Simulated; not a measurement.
## Does relaxation matter for the field gradients of LiTaO3?

Start: an entry of the Crystallography Open Database (COD).

Space group R3c:H (No. 161); a = 5.1533, c = 13.7806 Å, γ = 120.00°.

| site | Wyckoff | site symmetry | x | y | z |
| --- | --- | --- | --- | --- | --- |
| Li | 6a | 3. | 0.0000 | 0.0000 | 0.7091 |
| Ta | 6a | 3. | 0.0000 | 0.0000 | 0.0000 |
| O | 18b | 1 | 0.0403 | 0.3242 | 0.5918 |

One atom of each set is listed; the run and its k-mesh use a cell of 10 atoms with edges of 5.47, 5.47, 5.47 Å.

All values are calculated (DFT, PBE, plane waves and PAW, scalar-relativistic, 420 eV cutoff, Γ-centred 7×7×7 k-points, Fermi–Dirac smearing 0.02 eV), not measured.

The largest force at the start is 0.56 eV/Å. Relaxing the ions at fixed cell moves them by 0.071 Å at most (atom 3, Ta) and 0.044 Å rms. End positions:

Li (0.0000, 0.0000, 0.7129)
Ta (0.0000, 0.0000, 0.9949)
O (0.6770, 0.7119, 0.5922)

```json
{"site": "Li", "moved (Å)": "0.052", "first shell before": "6 O at 2.06–2.26 Å", "first shell after": "6 O at 2.03–2.30 Å", "V_zz before (10²¹ V/m²)": "0.080", "η before": "0.00"}
{"site": "Ta", "moved (Å)": "0.071", "first shell before": "6 O at 1.95–2.02 Å", "first shell after": "6 O at 1.92–2.07 Å", "V_zz before (10²¹ V/m²)": "-0.74", "η before": "0.00"}
{"site": "O", "moved (Å)": "0.026", "first shell before": "2 Ta at 1.95–2.02 Å, 2 Li at 2.06–2.26 Å", "first shell after": "2 Ta at 1.92–2.07 Å, 2 Li at 2.03–2.30 Å", "V_zz before (10²¹ V/m²)": "1.64", "η before": "0.90"}
```

**Question.** What are V_zz and η after the relaxation?

**Answer.** 

| site | V_zz after | η after | change of V_zz |
| --- | --- | --- | --- |
| Li | 0.095 | 0.00 | +0.02 |
| Ta | 4.49 | 0.00 | +5.23 |
| O | 2.03 | 0.74 | +0.39 |

The largest change of V_zz is on Ta, from -0.74 to 4.49. In per cent, |V_zz| changes by +24 on O (all sites that start above 0.5, bar those whose gradient vanishes or changes sign or whose main axis turns by over 40°). Where |V_zz| stays above 0.1, η moves most on O, from 0.90 to 0.74. V_zz changes sign on Ta (same axis).

Without spin–orbit coupling the gradients at and beside Ta can be off by some per cent, at some sites by more. With these PAW files V_zz is typically within 2 to 3 % of all-electron values, but misses above 10 % occur on Li, Ta.
Before: At this cell the principal stresses reach 6 GPa in size with PBE, which can matter for small gradients.

Of two timed runs behind this (inputs of 10 atoms), the shorter took 5.4 s of wall time and the longer 16 s, on 4 threads of Intel Xeon 6975P-C (Granite Rapids). Launch command: `dft run input.yaml --threads 4 --pin off --max-ram 8192MiB --backend cpu --events-out ev --progress --plain --runs-dir out`. The hosts were shared with other jobs. The program was a development build.
